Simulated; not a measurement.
# ScCl under strains and displacements

The calculation used DFT PBE, scalar-relativistic, plane waves, PAW.

Plane waves to 420 eV, a k mesh through Γ of 15×15×15 on the computed 4-atom cell and Gaussian smearing (0.10 eV); no spin polarisation.

Reference cell:

```yaml
crystal:
  lattice:
    - [1.73650, 1.00257, 8.90333]
    - [-1.73650, 1.00257, 8.90333]
    - [0.00000, -2.00514, 8.90333]
  atoms:
    - { symbol: Sc, position: [0.21370, 0.21370, 0.21370] }
    - { symbol: Sc, position: [0.78630, 0.78630, 0.78630] }
    - { symbol: Cl, position: [0.39140, 0.39140, 0.39140] }
    - { symbol: Cl, position: [0.60860, 0.60860, 0.60860] }
```

Each variant moves atoms of this cell by the vectors given, if any (Å), and then applies a symmetric strain (tensor components, Cartesian axes). The reference cell isn't relaxed at this level. Energies are per atom at zero smearing, counted from the reference cell. Pressure is positive in compression.

1. strain (xx yy zz yz xz xy, %) -0.88 -0.88 -3.88 0.00 0.00 0.00; moves: Sc1 (0.000, 0.000, 0.046); Sc2 (0.000, 0.000, -0.046); Cl3 (0.000, 0.000, -0.072); Cl4 (0.000, 0.000, 0.072)
2. strain (xx yy zz yz xz xy, %) -2.80 -2.80 6.20 0.00 0.00 0.00; moves: Sc1 (0.000, 0.000, -0.084); Sc2 (0.000, 0.000, 0.084); Cl3 (0.000, 0.000, -0.011); Cl4 (0.000, 0.000, 0.011)
3. strain (xx yy zz yz xz xy, %) -2.43 -2.43 -3.93 0.00 0.00 0.00; moves: Sc1 (0.000, 0.000, 0.068); Sc2 (0.000, 0.000, -0.068); Cl3 (0.000, 0.000, -0.201); Cl4 (0.000, 0.000, 0.201)

The reference cell has pressure 1.04 GPa, largest force 0.270 eV/Å and gap none (metal).

(1) Order the variants by energy, lowest first.

(2) Order them by pressure, highest first.

Each cell of ScCl holds layers, and where no dispersion correction was added their binding is poorly described. Spin polarisation was left out, and a magnetic state may lie lower.

## Answers

(1) 1 (18.7 meV/atom), 3 (54.5 meV/atom), 2 (63.8 meV/atom).

(2) 1 (3.62 GPa), 3 (3.15 GPa), 2 (-0.38 GPa).

Run times: 4 timed runs behind this (PBE single point; inputs of 4 atoms) took 53 to 98 s of wall time each, on one thread (processor not recorded). Launch command: `dft run input.yaml --threads 1 --pin off --max-ram 1331MiB --backend cpu --events-out ev --progress --plain --runs-dir out`. The program was a development build.
